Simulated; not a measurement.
# BP: moving P off its site

BP, F-43m, a = 4.548 Å. The program: PBE, PAW, 420 eV, Γ-centred 6×6×6 mesh on 8 atoms, Gaussian smearing 0.05 eV; no spin polarisation.

```
CELL_PARAMETERS angstrom
4.54830 0.00000 0.00000
0.00000 -4.54830 0.00000
0.00000 0.00000 -4.54830
ATOMIC_POSITIONS crystal
B 0.00000 0.00000 0.00000
B 0.50000 0.50000 0.00000
B 0.50000 0.00000 0.50000
B 0.00000 0.50000 0.50000
P 0.75000 0.75000 0.75000
P 0.25000 0.25000 0.75000
P 0.25000 0.75000 0.25000
P 0.75000 0.25000 0.25000
```

Atom 5 (P) moves by x along the unit vector (-0.707, 0.707, 0.000), with its periodic images; all else is held. y is the free energy of the cell over the start, F the force along the path summed over the moved atoms. Symmetry makes y even in x.

| x (Å) | y (meV) | F (eV/Å) |
| --- | --- | --- |
| -0.200 | 448.9 | 4.53 |
| -0.100 | ? | ? |
| 0.000 | 0.0 | 0.00 |
| 0.025 | 7.0 | -0.56 |
| 0.050 | 27.8 | -1.11 |
| 0.075 | 62.7 | -1.67 |
| 0.125 | 174.4 | -2.80 |
| 0.150 | 251.6 | -3.37 |
| 0.175 | 343.0 | -3.95 |

Fit y = c2 x² + c4 x⁴ to the energies of the other rows, give the force constant, and predict energy and force of the missing row.

Least squares on the rows shown. y = 11127 x² + 2387.4 x⁴. The force constant is 2 c2 = 22.3 eV/Å² (for all images moving together, not for a lone atom). The force −dy/dx at the missing row is 2.23 eV/Å (computed 2.23). At x = -0.100 the fit asked for gives 111.5 meV. The run gave 111.5 meV, the same to the digits shown.

Cost: 9 runs of about 2 core-minutes in all, on Arm Neoverse V2 (shared hosts).